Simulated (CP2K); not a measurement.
## WC under changes of volume

One of the cells (10.542 Å³/atom); the others are scaled copies at fixed shape and fractional positions:

```
W C
1.0
     3.10092    0.00000    0.00000
     1.55046    2.68548    0.00000
     1.55046    0.89516    2.53189
W C
1 1
Direct
  0.00000 0.00000 0.00000
  0.50000 0.50000 0.50000
```

Measurements of this composition are mostly on another form, of space group No. 187.

- Program: CP2K 2026.2
- Functional: LDA
- Potentials or basis: GTH_POTENTIALS W GTH-PADE-q14, C GTH-PADE-q4; TZVP-MOLOPT-PBE-GTH basis
- Density cutoff: 6123 eV
- k mesh: 10 × 10 × 10
- Occupations: fermi-dirac, width 0.05 eV
- Spin: no spin polarisation

| volume (Å³/atom) | energy over the lowest point (meV/atom) | pressure (GPa) |
| --- | --- | --- |
| 9.910 | 0.00 | -86.8 |
| 10.120 | 122.74 | -99.2 |
| 10.331 | 260.14 | -109.3 |
| 10.542 | 409.34 | -117.3 |
| 10.753 | 568.06 | -123.2 |
| 10.964 | 733.08 | -127.4 |
| 11.175 | ? | ? |

What does the run at 11.175 Å³/atom give?

Energy over the lowest point 900.54 meV/atom; pressure -130.4 GPa.

Worked out: A Birch-Murnaghan fit of order 3 (a polynomial in V^(-2/3)) to the other rows has no minimum within the range. It gives 903.55 meV/atom at 11.175 Å³/atom, against the run's 900.54, and -dE/dV = -130.9 GPa, against -130.4.

Energies are extrapolated to zero smearing.

Caveats: the basis of atomic orbitals isn't converged, which shifts pressures, moduli and gaps; the run breaks the cell's symmetry a little (some runs).

Run times: 7 timed runs behind this (LDA single point; inputs of 2 atoms) took 74 s to 1.7 min of wall time each (median 95 s), on one thread of Arm Neoverse V2. Launch command: `OMP_NUM_THREADS=1 cp2k.psmp -i wc_eos.inp -o wc_eos.out`. The hosts were shared with other jobs, which can slow a run.
